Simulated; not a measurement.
A plane-wave DFT run (scalar-relativistic PAW potentials unless the input names others): input and command.

```yaml
crystal:
  lattice:
    - [-3.0041768547, 3.0041768547, 3.0041768547]
    - [3.0041768547, -3.0041768547, 3.0041768547]
    - [3.0041768547, 3.0041768547, -3.0041768547]
  atoms:
    - { symbol: Al, position: [0.0, 0.0, 0.0] }
    - { symbol: Al, position: [0.5, 0.5, 0.0] }
    - { symbol: Al, position: [0.5, 0.0, 0.5] }
    - { symbol: Al, position: [0.0, 0.5, 0.5] }
    - { symbol: Ru, position: [0.5, 0.5, 0.5] }
    - { symbol: Ru, position: [0.0, 0.0, 0.5] }
    - { symbol: Ru, position: [0.0, 0.5, 0.0] }
    - { symbol: Ru, position: [0.5, 0.0, 0.0] }
basis:
  ecutwfc: 420
  xc_grid: 2
kpoints:
  mp_grid: { grid: [6, 6, 6], shift: [0.5, 0.5, 0.5], kspacing: 0.3 }
hamiltonian:
  xc: pbe
scf:
  occupations: { method: gaussian, width: 0.1 }
  max_iter: 75
output:
  forces: true
  eigenvalues: true
  stress: true
```

```bash
dft run input.yaml --threads 4 --pin off --max-ram 10240MiB --backend cpu --events-out ev --progress --plain --runs-dir out
```

Problem. What will the program do with this input?

Solution. The program refuses it, because of a mesh typed together with a spacing (kpoints.mp_grid.kspacing: not typed → 0.3). Without that key it is accepted.

Abridged log:
```
Error: invalid value for `kpoints.mp_grid.kspacing`: mutually exclusive with `grid` — set one or the other
```